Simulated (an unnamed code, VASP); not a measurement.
# InP: VASP beside the unnamed code

The input INCAR:

```
  ALGO = Normal
  EDIFF = 1E-7
  ENCUT = 520
  GGA = PE
  ISIF = 2
  ISMEAR = -1
  LASPH = T
  LCHARG = F
  LREAL = F
  LWAVE = F
  NBANDS = 26
  NELM = 80
  PREC = Accurate
  SIGMA = 0.05
```

The input KPOINTS:

```
k-points
0
Gamma
  7 7 4
```

The input POSCAR:

```
InP
1.0
    4.0830232956      0.0000000000      0.0000000000
   -2.0415116477      3.5360018982      0.0000000000
    0.0000000000      0.0000000000      6.7003592563
In P
2 2
Direct
    0.3333333333      0.6666666667      0.0001962500
    0.6666666667      0.3333333333      0.5001962500
    0.3333333333      0.6666666667      0.3748047500
    0.6666666667      0.3333333333      0.8748047500
```

Contents of input.yaml:

```yaml
crystal:
  lattice:
    - [4.0830232956, 0.0, 0.0]
    - [-2.0415116477, 3.5360018982, 0.0]
    - [0.0, 0.0, 6.7003592563]
  atoms:
    - { symbol: In, position: [0.3333333333, 0.6666666667, 0.00019625] }
    - { symbol: In, position: [0.6666666667, 0.3333333333, 0.50019625] }
    - { symbol: P, position: [0.3333333333, 0.6666666667, 0.37480475] }
    - { symbol: P, position: [0.6666666667, 0.3333333333, 0.87480475] }
hamiltonian:
  xc: pbe
  pseudopotentials: { kind: paw }
kpoints:
  mp_grid: { grid: [7, 7, 4] }
scf:
  occupations: { method: fermi_dirac, width: 0.05 }
output:
  forces: true
  stress: true
  eigenvalues: true
```

Change from the starting cell: volume scaled by 0.94.

Alike in both runs: task single point; functional PBE; k mesh 7 × 7 × 4; occupations fermi-dirac, width 0.05 eV; no spin polarisation.

|  | VASP | unnamed code |
| --- | --- | --- |
| version | VASP 6.6.1 | unnamed code |
| potentials or method | VASP PAW PBE potentials, release 64 (In_d, P) | unnamed-code PAW |
| plane-wave cutoff (eV) | 520 | 420 |
| valence electrons in the cell | 36 | 36 |

VASP gave:

* gap on the k mesh at the Fermi level (eV): 1.00
* least direct gap on the mesh (eV): 1.00
* pressure (GPa): 6.5
* rms of the force components (eV/Å): 0.009

Problem. What did the unnamed code give for the same quantities?

Solution. gap on the k mesh at the Fermi level (eV): 1.01; least direct gap on the mesh (eV): 1.01; pressure (GPa): 6.5; rms of the force components (eV/Å): 0.010.

Atom by atom the forces differ by 0.000 eV/Å (rms over components).

Caveats: spin-orbit coupling is left out, which moves the levels of the heavy elements; an odd mesh through Γ misses points on the zone boundary, where band edges often lie (VASP); odd divisions of the mesh miss points on the zone boundary, where band edges often lie, so the gap on the mesh can be too wide (unnamed code).

Cost of the runs:

- unnamed code: 9.5 s of wall time on 1 thread of an Intel Xeon at 2.3 GHz, started by `dft run input.yaml --threads 1 --pin off --max-ram 3584MiB --backend cpu --events-out ev --progress --plain --runs-dir out`.

Each run was timed once on a shared host, so it is rough. A run may also have computed things that aren't shown. The unnamed code was a development build.
